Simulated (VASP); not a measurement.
## AgF under changes of volume

One of the cells (15.185 Å³/atom); the others are scaled copies at fixed shape and fractional positions:

```
Ag F
1.0
     0.00000    2.47629    2.47629
     2.47629    0.00000    2.47629
     2.47629    2.47629    0.00000
Ag F
1 1
Direct
  0.00000 0.00000 0.00000
  0.50000 0.50000 0.50000
```

* Program: VASP 6.6.1
* Functional: PBE
* Potentials or basis: VASP PAW PBE potentials, release 64 (Ag, F)
* Cutoff: 520 eV
* k mesh: 9 × 9 × 9
* Occupations: fermi-dirac, width 0.05 eV
* Spin: no spin polarisation

| volume (Å³/atom) | energy over the lowest point (meV/atom) | pressure (GPa) |
| --- | --- | --- |
| 13.994 | ? | ? |
| 14.291 | 33.51 | 7.4 |
| 14.589 | 20.97 | 5.5 |
| 15.185 | 5.31 | 2.4 |
| 15.482 | 1.52 | 1.1 |
| 15.780 | 0.00 | -0.1 |

Problem. What does the run at 13.994 Å³/atom give?

Solution. Energy over the lowest point 49.88 meV/atom; pressure 9.6 GPa.

Worked out: A Birch-Murnaghan fit of order 3 (a polynomial in V^(-2/3)) to the other rows has its minimum at 15.85 Å³/atom, just outside them, with B0 = V·E''(V) = 57 GPa and B' = 5.2. It gives 49.66 meV/atom at 13.994 Å³/atom, against the run's 49.88, and -dE/dV = 9.8 GPa, against 9.6.

Energies are extrapolated to zero smearing.

Run times: 6 timed runs behind this (PBE equation of state; inputs of 2 atoms) took 16 to 22 s of wall time each (median 19 s), on one MPI rank of Intel Xeon Platinum 8488C (Sapphire Rapids). Launch command: `mpirun -np 1 vasp_std > vasp.out`. The hosts were shared, so the times are rough.
